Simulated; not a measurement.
# Relaxation of SrN2, step by step

The computed numbers are results of PBE, scalar-relativistic (no spin polarisation) in a plane-wave PAW code at 420 eV, 12×12×12 k-mesh, Gaussian smearing of 0.05 eV; PAW files: the program's generated set soft_2.

The chain of runs began from a cell as deposited in COD, expanded in volume.

```yaml
crystal:
  lattice:
    - [-1.9122821063, 1.9122821063, 3.1517362893]
    - [1.9122821063, -1.9122821063, 3.1517362893]
    - [1.9122821063, 1.9122821063, -3.1517362893]
  atoms:
    - { symbol: Sr, position: [0.0, 0.0, 0.0] }
    - { symbol: "N", position: [0.4024, 0.4024, 0.0] }
    - { symbol: "N", position: [0.5976, 0.5976, 0.0] }
basis:
  ecutwfc: 420
  ecutrho_ratio: 4
kpoints:
  mp_grid: { grid: [12, 12, 12] }
hamiltonian:
  xc: pbe
scf:
  occupations: { method: gaussian, width: 0.05 }
output:
  forces: true
  stress: true
  eigenvalues: true
relax:
  f_tol: 0.01
  max_steps: 60
  cell: { stress_tol: 0.04 }
```

Launched as:
```sh
dft run input.yaml --threads 2 --pin off --max-ram 2662MiB --backend cpu --events-out ev --progress --plain --runs-dir out
```

Positions (Å) and forces (eV/Å) at the first step:

```xyz
3
Lattice="-1.912 1.912 3.152 1.912 -1.912 3.152 1.912 1.912 -3.152" Properties=species:S:1:pos:R:3:forces:R:3 pbc="T T T"
Sr    0.000    0.000    0.000    0.000    0.000    0.000
N     0.000    0.000    2.537    0.000    0.000   -1.282
N     0.000    0.000    3.767    0.000    0.000    1.282
```

Task: Where does the relaxation end?

Result: After 6 further evaluations the energy is 4.7 meV/atom lower and the largest force component 0.001 eV/Å; space group I4/mmm.
```xyz
3
Lattice="-1.922 1.922 3.144 1.922 -1.922 3.144 1.922 1.922 -3.144" Properties=species:S:1:pos:R:3 pbc="T T T"
Sr    0.000    0.000    0.000
N     0.000    0.000    2.519
N     0.000    0.000    3.769
```

The course:

```tsv
step	E − E(end) (meV/atom)	largest force component (eV/Å)	P (GPa)	a (Å)	b (Å)	c (Å)	accepted
1	4.66	1.282	1.99	4.153	4.153	4.153	yes
2	1.24	0.352	0.34	4.155	4.155	4.155	yes
3	0.30	0.055	0.20	4.153	4.153	4.153	yes
4	0.33	0.002	-0.02	4.157	4.157	4.157	yes
5	0.01	0.002	0.00	4.157	4.157	4.157	yes
6	0.02	0.001	0.00	4.156	4.156	4.156	yes
7	0.00	0.001	0.00	4.156	4.156	4.156	yes
```

Late in the path the plane-wave basis is renewed for the changed cell, which shifts energy and pressure at the same geometry (Pulay error), so rows before the renewal hold an offset.

Step 5 in full:

```xyz
3
Lattice="-1.922 1.922 3.145 1.922 -1.922 3.145 1.922 1.922 -3.145" Properties=species:S:1:pos:R:3:forces:R:3 pbc="T T T"
Sr    0.000    0.000    0.000    0.000    0.000    0.000
N     0.000    0.000    2.520    0.000    0.000   -0.002
N     0.000    0.000    3.770    0.000    0.000    0.002
```

Cost: 19 s on 2 threads of Arm Neoverse V2, on a shared host, peak memory 0.39 GiB.
